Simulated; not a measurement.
Theory: DFT PBE, scalar-relativistic, plane waves, PAW. Settings: cutoff 420 eV, Γ-centred meshes no coarser than 0.19 Å⁻¹ for metals and 0.3 Å⁻¹ for insulators (2π included), Gaussian smearing.

All energies are static (0 K, no zero-point motion). The comparison covers the computed candidates alone. For metals, differences of a few meV/atom aren't resolved. Weakly bound directions are ill-defined at this level, which has no dispersion term (TlCl2 P4_2/nmc, TlCl2 P6_3/mmc). Spin–orbit coupling is left out. No run is spin-polarised.

5 distinct structures were compared, and only named types are asked about.

(1) Which is lower for TlCl₂, the 2H molybdenite or the fluorite structure, and by how much?

(2) Which is lower for TlCl₂, the tetragonal zirconia or the 2H molybdenite structure, and by how much?

(3) Which is lower for TlCl₂, the tetragonal zirconia or the fluorite structure, and by how much?

Results:

(1) The fluorite structure, by 27 meV/atom. It takes 28.8 Å³/atom against 31.6.

(2) The tetragonal zirconia structure, by 112 meV/atom. It takes 32.4 Å³/atom against 31.6.

(3) The tetragonal zirconia structure, by 84 meV/atom. It takes 32.4 Å³/atom against 28.8.

Wall-clock times, where recorded: PBE relaxation (2 atoms), 20 s on one thread; PBE cell relaxation (6 runs, 2 to 12 atoms), 4.9 s to 3.7 min each on 1 to 2 threads. They ran on various Arm Neoverse and Intel Xeon processors (where recorded). This isn't a like-for-like benchmark. Some hosts were shared with other jobs. The program was a development build.
